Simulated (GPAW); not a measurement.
# CdTe (F-43m) in GPAW: further runs

The runs below take CdTe through equation of state, with PBE+D3(BJ), PBE.

All numbers are computed with GPAW 26.7.0; they aren't measurements. Logs are shortened: lines on timing, memory, paths and dates and some standing lists are left out, and cuts for length are marked. The log counts tension as positive stress, the text compression.

**What was measured.**

From “Multiscale insight into the Cd1-xZnxTe vibrational-mechanical properties -- High-pressure experiments and ab initio calculations”, 2023, arxiv:2306.14539, for a powder of CdTe: bulk modulus 42 ± 2 GPa.

The runs below are set against these values where they give the same quantity.

## Step 1: Starting point

The structure is cubic, space group F-43m (No. 216). Conventional cell: a = 6.410 Å, b = 6.410 Å, c = 6.410 Å, α = 90.00°, β = 90.00°, γ = 90.00°. Te (site symmetry -43m) has 4 Cd at 2.78 Å as nearest neighbours. Cd (site symmetry -43m) is surrounded by 4 Te at 2.78 Å.

## Step 2: Equation of state, PBE+D3(BJ)

Contents of run.py:

```python
from ase.calculators.mixing import SumCalculator
from ase.eos import EquationOfState
from ase.io import Trajectory, read
from ase.units import GPa
from dftd3.ase import DFTD3
from gpaw import GPAW, PW

atoms = read('CdTe.xyz')

traj = Trajectory('eos.traj', 'w')
volumes, energies = [], []
for x in [0.94, 0.96, 0.98, 1.0, 1.02, 1.04, 1.06]:
    a = atoms.copy()
    a.set_cell(atoms.cell * x**(1 / 3), scale_atoms=True)
    calc = GPAW(mode=PW(600),
                xc='PBE',
                kpts={'size': (6, 6, 6), 'gamma': True},
                occupations={'name': 'fermi-dirac', 'width': 0.05},
                nbands=18,
                convergence={'density': 1e-05, 'energy': 1e-05},
                maxiter=150,
                txt=f'eos-{x:.2f}.txt')
    a.calc = SumCalculator([calc, DFTD3(method='pbe', damping='d3bj')])
    energies.append(a.get_potential_energy())
    volumes.append(a.get_volume())
    p = -a.get_stress()[:3].mean() / GPa
    calc.write(f'eos-{x:.2f}.gpw')
    traj.write(a)
    print(f'{x:.2f} {volumes[-1]:10.4f} A^3 {energies[-1]:14.6f} eV {p:9.3f} GPa', flush=True)

v0, e0, B = EquationOfState(volumes, energies, eos='birchmurnaghan').fit()
print(f'V0 = {v0:.4f} A^3, E0 = {e0:.6f} eV, B0 = {B / GPa:.2f} GPa')
```

Contents of CdTe.xyz:

```xyz
2
Lattice="0.0000000000 3.2050000000 3.2050000000 3.2050000000 0.0000000000 3.2050000000 3.2050000000 3.2050000000 0.0000000000" Properties=species:S:1:pos:R:3 pbc="T T T"
Te     4.8075000000      4.8075000000      4.8075000000
Cd     0.0000000000      0.0000000000      0.0000000000
```

Potentials or basis: GPAW PAW data sets (gpaw-data 1.2.1), pw.

Launch:

```sh
OMP_NUM_THREADS=1 python run.py
```

Log:

```text
__  _  _
 | _ |_)|_||  |
 |__||  | ||/\| - 26.7.0

Input parameters:
  mode=PW(ecut=600.0),
  convergence={'density': 1e-05, 'energy': 1e-05},
  kpts=MonkhorstPack(size=(6, 6, 6), gamma=True),
  maxiter=150,
  nbands=18,
  occupations=Occupations(name='fermi-dirac', width=0.05),
  xc=XC(name='PBE')

Diagonalizing LCAO Hamiltonian
Converting LCAO to pw mode

                     Te

       Cd

Atoms  # Å, Bohr magnetons
|   | symbol |        x |        y |        z |    initial magnetic moments |
|---|--------|----------|----------|----------|-----------------------------|
| 0 |     Te | 4.742526 | 4.742526 | 4.742526 | ( 0.0000,  0.0000,  0.0000) |
| 1 |     Cd | 0.000000 | 0.000000 | 0.000000 | ( 0.0000,  0.0000,  0.0000) |

Unit cell  # Å
| periodic |        x |        y |        z |  lengths |    angles |
|----------|----------|----------|----------|----------|-----------|
|      yes | 0.000000 | 3.161684 | 3.161684 | 4.471296 | 60.000000 |
|      yes | 3.161684 | 0.000000 | 3.161684 | 4.471296 | 60.000000 |
|      yes | 3.161684 | 3.161684 | 0.000000 | 4.471296 | 60.000000 |

Number of symmetries: 24
Symmetry operations  # r_c * U_cc + t_c -> r_c
|    | kind |            matrix            |
|----|------|------------------------------|
|  0 |  E   |  1, 0, 0,  0, 1, 0,  0, 0, 1 |
|  1 |  σ   |  1, 0, 0,  0, 0, 1,  0, 1, 0 |
|  2 |  σ   |  1, 0,-1,  0, 1,-1,  0, 0,-1 |
|  3 |  C3  |  1, 0,-1,  0, 0,-1,  0, 1,-1 |
|  4 |  C3  |  1,-1, 0,  0,-1, 1,  0,-1, 0 |
|  5 |  σ   |  1,-1, 0,  0,-1, 0,  0,-1, 1 |
|  6 |  σ   |  0, 1, 0,  1, 0, 0,  0, 0, 1 |
|  7 |  C3  |  0, 1, 0,  0, 0, 1,  1, 0, 0 |
|  8 |  C2  |  0, 1,-1,  1, 0,-1,  0, 0,-1 |
|  9 |  S4  |  0, 1,-1,  0, 0,-1,  1, 0,-1 |
| 10 |  C3  |  0, 0, 1,  1, 0, 0,  0, 1, 0 |
| 11 |  σ   |  0, 0, 1,  0, 1, 0,  1, 0, 0 |
| 12 |  S4  |  0, 0,-1,  1, 0,-1,  0, 1,-1 |
| 13 |  C3  |  0, 0,-1,  0, 1,-1,  1, 0,-1 |
| 14 |  S4  |  0,-1, 1,  1,-1, 0,  0,-1, 0 |
| 15 |  C2  |  0,-1, 1,  0,-1, 0,  1,-1, 0 |
| 16 |  C3  |  0,-1, 0,  1,-1, 0,  0,-1, 1 |
| 17 |  S4  |  0,-1, 0,  0,-1, 1,  1,-1, 0 |
| 18 |  S4  | -1, 1, 0, -1, 0, 1, -1, 0, 0 |
| 19 |  C3  | -1, 1, 0, -1, 0, 0, -1, 0, 1 |
| 20 |  C3  | -1, 0, 1, -1, 1, 0, -1, 0, 0 |
| 21 |  S4  | -1, 0, 1, -1, 0, 0, -1, 1, 0 |
| 22 |  σ   | -1, 0, 0, -1, 1, 0, -1, 0, 1 |
| 23 |  C2  | -1, 0, 0, -1, 0, 1, -1, 1, 0 |

BZ-sampling:
  Number of BZ points: 216
  Number of IBZ points: 16

  Monkhorst-Pack size: [6, 6, 6]
  Monkhorst-Pack shift: [0.08333333333333333, 0.08333333333333333, 0.08333333333333333]

K-points  # in reciprocal-cell coordinates
|     |                                coordinates |     weight |
|-----|--------------------------------------------|------------|
|   0 | (  0.00000000,   0.00000000,   0.00000000) | 0.00462963 |
|   1 | (  0.16666667,   0.16666667,   0.00000000) | 0.02777778 |
|   2 | (  0.16666667,   0.16666667,   0.16666667) | 0.03703704 |
|   3 | (  0.33333333,   0.16666667,   0.16666667) | 0.05555556 |
|   4 | (  0.33333333,   0.33333333,  -0.33333333) | 0.05555556 |
|   5 | (  0.33333333,   0.33333333,   0.00000000) | 0.02777778 |
|   6 | (  0.33333333,   0.33333333,   0.16666667) | 0.11111111 |
|   7 | (  0.33333333,   0.33333333,   0.33333333) | 0.03703704 |
|   8 | (  0.50000000,   0.33333333,  -0.33333333) | 0.11111111 |
|   9 | (  0.50000000,   0.33333333,  -0.16666667) | 0.05555556 |
| ... |                                            |            |
|  15 | (  0.50000000,   0.50000000,   0.50000000) | 0.01851852 |

Plane wave coefficients: 2126
Cutoff: 600.0 eV

Spin-components: 1 (collinear spins)
Bands:           18
Projectors:      11
Spin-degeneracy: 2
Datatype:        complex128

Parallelization:
  kpt:    1
  domain: 1
  band:   1

Density:
  Valence electrons: 18.0
  Components: 1
  Grid points: [27 27 27]
  Charge: 0.0  # |e|

Potential:
  Grid points: [27 27 27]

species:
  Te:
    name:    Tellurium
    Z:       52.0
    valence: 6
    core:    46
    charge:  0.0  # [|e|]
    compensation charges:
      type: gauss
      rc: 0.36  # [Å]
      lmax: 2
    cutoffs:
      filter: 2.09  # [Å]
      core: 3.17  # [Å]
    projectors
    | kind |    occ | energy [eV] | rcut [Å] |
    |------|--------|-------------|----------|
    |   5s |  2.000 |     -15.089 |    1.180 |
    |   5p |  4.000 |      -5.955 |    1.196 |
    |    s |        |      12.123 |    1.180 |
    |    p |        |      21.256 |    1.196 |
    |    d |        |       0.000 |    1.238 |

    Using partial waves for Te as LCAO basis

  Cd:
    name:    Cadmium
    Z:       48.0
    valence: 12
    core:    36
    charge:  0.0  # [|e|]
    compensation charges:
      type: gauss
      rc: 0.38  # [Å]
      lmax: 2
    cutoffs:
      filter: 2.12  # [Å]
      core: 2.62  # [Å]
    projectors
    | kind |    occ | energy [eV] | rcut [Å] |
    |------|--------|-------------|----------|
    |   5s |  2.000 |      -5.655 |    1.191 |
    |   5p |  0.000 |      -1.186 |    1.228 |
    |   4d | 10.000 |     -11.739 |    1.164 |
    |    s |        |      21.556 |    1.191 |
    |    p |        |      26.026 |    1.228 |
    |    d |        |      15.473 |    1.164 |

    Using partial waves for Cd as LCAO basis

Reference energy: -336963.801770  # eV

eigensolver:
  PPCG
  Converge bands: occupied
  niter=2

density mixing:
  MSR1-Mixer
  Pratt-step length: 0.05
  Maximum mixing coefficient: 0.75
  Old densities: 10
  SVD Regularization: 0.005
  Good broyden scale: 1.0
  Trust region scale: 1.0
  Backstep threshold: 4.0
  History deletion threshold: 6.0
  Fourier metric: weight=20.0, sigma=0.015

occupation numbers:
  Fermi-Dirac:
    width: 0.0500  # eV

poisson solver:
  ecut: 4800.0  # eV

xc functional:
  name: PBE with 2 nearest neighbor stencil

convergence criteria:
- Maximum integral of absolute [dens]ity change: 1e-05 electrons / valence electron
- Maximum [total energy] change in last 3 cyles: 1e-05 eV / valence electron
- Maximum integral of absolute [eigenst]ate change: 4e-08 eV^2 / valence electron
maximum number of iterations: 150

SCF iterations
|iter     | |      energy | eigst |  dens |
|---------|-|-------------|-------|-------|
|iter:   1| |   -5.137913 | -0.32 |       |
|iter:   2| |   -5.094877 | -2.35 | -1.25 |
|iter:   3| |   -4.927256 | -1.76 | -1.30 |
|iter:   4| |   -4.925816 | -3.26 | -1.76 |
|iter:   5| |   -4.925478 | -3.76 | -2.20 |
|iter:   6| |   -4.925517 | -5.39 | -2.90 |
|iter:   7| |   -4.925521c| -6.67 | -3.57 |
|iter:   8| |   -4.925521c| -7.80c| -4.33 |
|iter:   9| |   -4.925521c| -8.49c| -5.38c|

Converged in 9 steps
Energy contributions relative to reference atoms: (reference = -336963.801770)

Energy contributions:
  Kinetic:          25.834542
  Coulomb:         -23.028948
  Zero:              0.255749
  External:          0.000000
  Xc:               -7.986864
  Entropy:          -0.000001
  Spinorbit:         0.000000
  ----------------------------
  Free energy:      -4.925521
  Extrapolated:     -4.925521

dipole moment: (-16.162160, -16.162160, -16.162160)  # |e|*Ang

Fermi level: 5.074
Eigenvalues  # (at kpt = [0.000, 0.000, 0.000])
| band index |      eig [eV] | occ [0-2] |
|------------|---------------|-----------|
|          0 |        -7.066 |     2.000 |
|          1 |        -3.979 |     2.000 |
|          2 |        -3.979 |     2.000 |
|          3 |        -3.979 |     2.000 |
|          4 |        -3.658 |     2.000 |
|          5 |        -3.658 |     2.000 |
[... 10 lines left out ...]
|         16 |        14.645 |     0.000 |
|         17 |        14.645 |     0.000 |

Gap: 0.996 eV
Transition (v -> c):
  (s=0, k=0, n=8, [0.00, 0.00, 0.00]) -> (s=0, k=0, n=9, [0.00, 0.00, 0.00])
No difference between direct/indirect transitions

Stress tensor  # eV/Ang^3
|         x |         y |         z |
|-----------|-----------|-----------|
| -0.038692 | -0.000000 | -0.000000 |
| -0.000000 | -0.038692 |  0.000000 |
| -0.000000 |  0.000000 | -0.038692 |

# Writing to eos-0.96.gpw (mode='')
```

Wall time 73 s (1 thread of Arm Neoverse V2, shared host); peak memory 0.28 GiB.

Results:

```yaml
Equilibrium_volume: 34.30 Å³/atom
Bulk_modulus: 41 GPa
Pressure_derivative_of_the_bulk_modulus: 4.8
```

Energy against volume, from the lowest point:
```tsv
volume (Å³/atom)	energy (meV/atom)
30.947	50.58
31.605	31.34
32.263	17.18
32.922	7.54
33.580	1.96
34.239	0.00
34.897	1.27
```

The run has no spin-orbit coupling, so splittings on Te are missing.

## Step 3: Equation of state, PBE

Changes to run.py since step 2:

```diff
@@ -1,2 +1 @@
-from ase.calculators.mixing import SumCalculator
 from ase.eos import EquationOfState
@@ -4,3 +3,2 @@
 from ase.units import GPa
-from dftd3.ase import DFTD3
 from gpaw import GPAW, PW
@@ -18,3 +16,4 @@
                 occupations={'name': 'fermi-dirac', 'width': 0.05},
-                nbands=18,
+                setups={'Te': '16'},
+                nbands=-9,
                 convergence={'density': 1e-05, 'energy': 1e-05},
@@ -22,4 +21,4 @@
                 txt=f'eos-{x:.2f}.txt')
-    a.calc = SumCalculator([calc, DFTD3(method='pbe', damping='d3bj')])
-    energies.append(a.get_potential_energy())
+    a.calc = calc
+    energies.append(a.get_potential_energy(force_consistent=True))
     volumes.append(a.get_volume())
```

CdTe.xyz is that of step 2.

Potentials or basis: GPAW PAW data sets (gpaw-data 1.2.1), other valence, pw.

Launch:

```sh
OMP_NUM_THREADS=1 python run.py
```

It took 96 s on 1 thread of Arm Neoverse V2, shared host; peak memory 0.26 GiB.

Results (log left out):

```yaml
Equilibrium_volume: "35.95 Å³/atom (rough: see the caveat)"
Bulk_modulus: 34 GPa (rough)
```

Energy against volume, from the lowest point:
| volume (Å³/atom) | energy (meV/atom) |
| --- | --- |
| 30.947 | 97.06 |
| 31.605 | 68.99 |
| 32.263 | 46.47 |
| 32.922 | 28.74 |
| 33.580 | 15.45 |
| 34.239 | 6.08 |
| 34.897 | 0.00 |

Caveat: the minimum lies near or beyond the end of the volumes run. Spin-orbit coupling is left out, which matters for the levels of Te.

## Step 4: Equation of state, PBE

Changes to run.py since step 3:

```diff
@@ -1,7 +1,16 @@
+from ase import Atoms
 from ase.eos import EquationOfState
-from ase.io import Trajectory, read
+from ase.io import Trajectory
 from ase.units import GPa
-from gpaw import GPAW, PW
+from gpaw import GPAW, PW, setup_paths
 
-atoms = read('CdTe.xyz')
+setup_paths.insert(0, '.')
+
+atoms = Atoms(['Te', 'Cd'],
+              cell=[[0.0, 3.205, 3.205],
+                    [3.205, 0.0, 3.205],
+                    [3.205, 3.205, 0.0]],
+              scaled_positions=[[0.75, 0.75, 0.75],
+                                [0.0, 0.0, 0.0]],
+              pbc=True)
 
@@ -16,4 +25,3 @@
                 occupations={'name': 'fermi-dirac', 'width': 0.05},
-                setups={'Te': '16'},
-                nbands=-9,
+                nbands=18,
                 convergence={'density': 1e-05, 'energy': 1e-05},
```

Potentials or basis: PAW data sets generated in the run's folder for this functional, pw.

Launch:

```sh
gpaw-setup -f PBE Cd Te
OMP_NUM_THREADS=1 python run.py
```

Log:

```text
__  _  _
 | _ |_)|_||  |
 |__||  | ||/\| - 26.7.0

Input parameters:
  mode=PW(ecut=600.0),
  convergence={'density': 1e-05, 'energy': 1e-05},
  kpts=MonkhorstPack(size=(6, 6, 6), gamma=True),
  maxiter=150,
  nbands=18,
  occupations=Occupations(name='fermi-dirac', width=0.05),
  xc=XC(name='PBE')

Diagonalizing LCAO Hamiltonian
Converting LCAO to pw mode

                     Te

       Cd

Atoms  # Å, Bohr magnetons
|   | symbol |        x |        y |        z |    initial magnetic moments |
|---|--------|----------|----------|----------|-----------------------------|
| 0 |     Te | 4.742526 | 4.742526 | 4.742526 | ( 0.0000,  0.0000,  0.0000) |
| 1 |     Cd | 0.000000 | 0.000000 | 0.000000 | ( 0.0000,  0.0000,  0.0000) |

Unit cell  # Å
| periodic |        x |        y |        z |  lengths |    angles |
|----------|----------|----------|----------|----------|-----------|
|      yes | 0.000000 | 3.161684 | 3.161684 | 4.471296 | 60.000000 |
|      yes | 3.161684 | 0.000000 | 3.161684 | 4.471296 | 60.000000 |
|      yes | 3.161684 | 3.161684 | 0.000000 | 4.471296 | 60.000000 |

Number of symmetries: 24
Symmetry operations  # r_c * U_cc + t_c -> r_c
|    | kind |            matrix            |
|----|------|------------------------------|
|  0 |  E   |  1, 0, 0,  0, 1, 0,  0, 0, 1 |
|  1 |  σ   |  1, 0, 0,  0, 0, 1,  0, 1, 0 |
|  2 |  σ   |  1, 0,-1,  0, 1,-1,  0, 0,-1 |
|  3 |  C3  |  1, 0,-1,  0, 0,-1,  0, 1,-1 |
|  4 |  C3  |  1,-1, 0,  0,-1, 1,  0,-1, 0 |
|  5 |  σ   |  1,-1, 0,  0,-1, 0,  0,-1, 1 |
|  6 |  σ   |  0, 1, 0,  1, 0, 0,  0, 0, 1 |
|  7 |  C3  |  0, 1, 0,  0, 0, 1,  1, 0, 0 |
|  8 |  C2  |  0, 1,-1,  1, 0,-1,  0, 0,-1 |
|  9 |  S4  |  0, 1,-1,  0, 0,-1,  1, 0,-1 |
| 10 |  C3  |  0, 0, 1,  1, 0, 0,  0, 1, 0 |
| 11 |  σ   |  0, 0, 1,  0, 1, 0,  1, 0, 0 |
| 12 |  S4  |  0, 0,-1,  1, 0,-1,  0, 1,-1 |
| 13 |  C3  |  0, 0,-1,  0, 1,-1,  1, 0,-1 |
| 14 |  S4  |  0,-1, 1,  1,-1, 0,  0,-1, 0 |
| 15 |  C2  |  0,-1, 1,  0,-1, 0,  1,-1, 0 |
| 16 |  C3  |  0,-1, 0,  1,-1, 0,  0,-1, 1 |
| 17 |  S4  |  0,-1, 0,  0,-1, 1,  1,-1, 0 |
| 18 |  S4  | -1, 1, 0, -1, 0, 1, -1, 0, 0 |
| 19 |  C3  | -1, 1, 0, -1, 0, 0, -1, 0, 1 |
| 20 |  C3  | -1, 0, 1, -1, 1, 0, -1, 0, 0 |
| 21 |  S4  | -1, 0, 1, -1, 0, 0, -1, 1, 0 |
| 22 |  σ   | -1, 0, 0, -1, 1, 0, -1, 0, 1 |
| 23 |  C2  | -1, 0, 0, -1, 0, 1, -1, 1, 0 |

BZ-sampling:
  Number of BZ points: 216
  Number of IBZ points: 16

  Monkhorst-Pack size: [6, 6, 6]
  Monkhorst-Pack shift: [0.08333333333333333, 0.08333333333333333, 0.08333333333333333]

K-points  # in reciprocal-cell coordinates
|     |                                coordinates |     weight |
|-----|--------------------------------------------|------------|
[... 73 lines left out ...]
      core: 2.62  # [Å]
    projectors
    | kind |    occ | energy [eV] | rcut [Å] |
    |------|--------|-------------|----------|
    |   5s |  2.000 |      -5.655 |    1.191 |
    |   5p |  0.000 |      -1.186 |    1.228 |
    |   4d | 10.000 |     -11.739 |    1.164 |
    |    s |        |      21.556 |    1.191 |
    |    p |        |      26.026 |    1.228 |
    |    d |        |      15.473 |    1.164 |

    Using partial waves for Cd as LCAO basis

Reference energy: -336963.804589  # eV

eigensolver:
  PPCG
  Converge bands: occupied
  niter=2

density mixing:
  MSR1-Mixer
  Pratt-step length: 0.05
  Maximum mixing coefficient: 0.75
  Old densities: 10
  SVD Regularization: 0.005
  Good broyden scale: 1.0
  Trust region scale: 1.0
  Backstep threshold: 4.0
  History deletion threshold: 6.0
  Fourier metric: weight=20.0, sigma=0.015

occupation numbers:
  Fermi-Dirac:
    width: 0.0500  # eV

poisson solver:
  ecut: 4800.0  # eV

xc functional:
  name: PBE with 2 nearest neighbor stencil

convergence criteria:
- Maximum integral of absolute [dens]ity change: 1e-05 electrons / valence electron
- Maximum [total energy] change in last 3 cyles: 1e-05 eV / valence electron
- Maximum integral of absolute [eigenst]ate change: 4e-08 eV^2 / valence electron
maximum number of iterations: 150

SCF iterations
|iter     | |      energy | eigst |  dens |
|---------|-|-------------|-------|-------|
|iter:   1| |   -5.135102 | -0.32 |       |
|iter:   2| |   -5.092065 | -2.35 | -1.25 |
|iter:   3| |   -4.924444 | -1.76 | -1.30 |
|iter:   4| |   -4.923004 | -3.26 | -1.76 |
|iter:   5| |   -4.922666 | -3.76 | -2.20 |
|iter:   6| |   -4.922705 | -5.39 | -2.90 |
|iter:   7| |   -4.922709c| -6.67 | -3.57 |
|iter:   8| |   -4.922709c| -7.80c| -4.33 |
|iter:   9| |   -4.922709c| -8.49c| -5.38c|

Converged in 9 steps
Energy contributions relative to reference atoms: (reference = -336963.804589)

Energy contributions:
  Kinetic:          25.834336
  Coulomb:         -23.028753
  Zero:              0.255746
  External:          0.000000
  Xc:               -7.984037
  Entropy:          -0.000001
  Spinorbit:         0.000000
  ----------------------------
  Free energy:      -4.922709
  Extrapolated:     -4.922709

dipole moment: (-16.162160, -16.162160, -16.162160)  # |e|*Ang

Fermi level: 5.074
Eigenvalues  # (at kpt = [0.000, 0.000, 0.000])
| band index |      eig [eV] | occ [0-2] |
|------------|---------------|-----------|
|          0 |        -7.066 |     2.000 |
|          1 |        -3.979 |     2.000 |
|          2 |        -3.979 |     2.000 |
|          3 |        -3.979 |     2.000 |
|          4 |        -3.658 |     2.000 |
|          5 |        -3.658 |     2.000 |
[... 10 lines left out ...]
|         16 |        14.645 |     0.000 |
|         17 |        14.645 |     0.000 |

Gap: 0.996 eV
Transition (v -> c):
  (s=0, k=0, n=8, [0.00, 0.00, 0.00]) -> (s=0, k=0, n=9, [0.00, 0.00, 0.00])
No difference between direct/indirect transitions

Stress tensor  # eV/Ang^3
|         x |         y |         z |
|-----------|-----------|-----------|
| -0.038692 | -0.000000 | -0.000000 |
| -0.000000 | -0.038692 |  0.000000 |
| -0.000000 |  0.000000 | -0.038692 |

# Writing to eos-0.96.gpw (mode='')
```

stdout:

```text
0.94    61.8931 A^3      -4.866035 eV     7.591 GPa
0.96    63.2099 A^3      -4.922709 eV     6.199 GPa
0.98    64.5268 A^3      -4.968535 eV     4.951 GPa
1.00    65.8437 A^3      -5.004634 eV     3.830 GPa
1.02    67.1606 A^3      -5.031992 eV     2.823 GPa
1.04    68.4774 A^3      -5.051500 eV     1.918 GPa
1.06    69.7943 A^3      -5.063961 eV     1.104 GPa
<dir> UserWarning: The minimum volume of your fit is not in your volumes.  You may not have a minimum in your dataset!
  warnings.warn(
V0 = 71.8624 A^3, E0 = -5.070963 eV, B0 = 35.65 GPa
```

eos-0.94.txt:

```text
SCF iterations
|iter     | |      energy | eigst |  dens |
|---------|-|-------------|-------|-------|
|iter:   1| |   -5.078515 | -0.30 |       |
|iter:   2| |   -5.035732 | -2.35 | -1.26 |
|iter:   3| |   -4.867932 | -1.77 | -1.30 |
|iter:   4| |   -4.866315 | -3.24 | -1.76 |
|iter:   5| |   -4.865992 | -3.76 | -2.19 |
[... 42 lines left out ...]
|         16 |        14.887 |     0.000 |
|         17 |        14.887 |     0.000 |

Gap: 1.061 eV
Transition (v -> c):
  (s=0, k=0, n=8, [0.00, 0.00, 0.00]) -> (s=0, k=0, n=9, [0.00, 0.00, 0.00])
No difference between direct/indirect transitions

Stress tensor  # eV/Ang^3
|         x |         y |         z |
|-----------|-----------|-----------|
| -0.047379 | -0.000000 |  0.000000 |
| -0.000000 | -0.047379 |  0.000000 |
|  0.000000 |  0.000000 | -0.047379 |

# Writing to eos-0.94.gpw (mode='')
```

Run time: 76 s. Hardware: 1 thread of Arm Neoverse V2, shared host; peak memory 0.28 GiB.

What came out:

```
Equilibrium volume : 35.93 Å³/atom (rough: see the caveat)
Bulk modulus       : 36 GPa (rough)
```

Energy against volume, from the lowest point:
| volume (Å³/atom) | energy (meV/atom) |
| --- | --- |
| 30.947 | 98.96 |
| 31.605 | 70.63 |
| 32.263 | 47.71 |
| 32.922 | 29.66 |
| 33.580 | 15.98 |
| 34.239 | 6.23 |
| 34.897 | 0.00 |

Caveat: the minimum lies near or beyond the end of the volumes run.

## Step 5: Comparison with measurements

Step 2. Measured bulk modulus of CdTe: 42 GPa (powder; quoted in “Multiscale insight into the Cd1-xZnxTe vibrational-mechanical properties -- High-pressure experiments and ab initio calculations”, 2023, arxiv:2306.14539). This calculation gives 41 GPa (-3.4 %). The fit is for a static lattice scaled at fixed shape and fixed fractional positions.
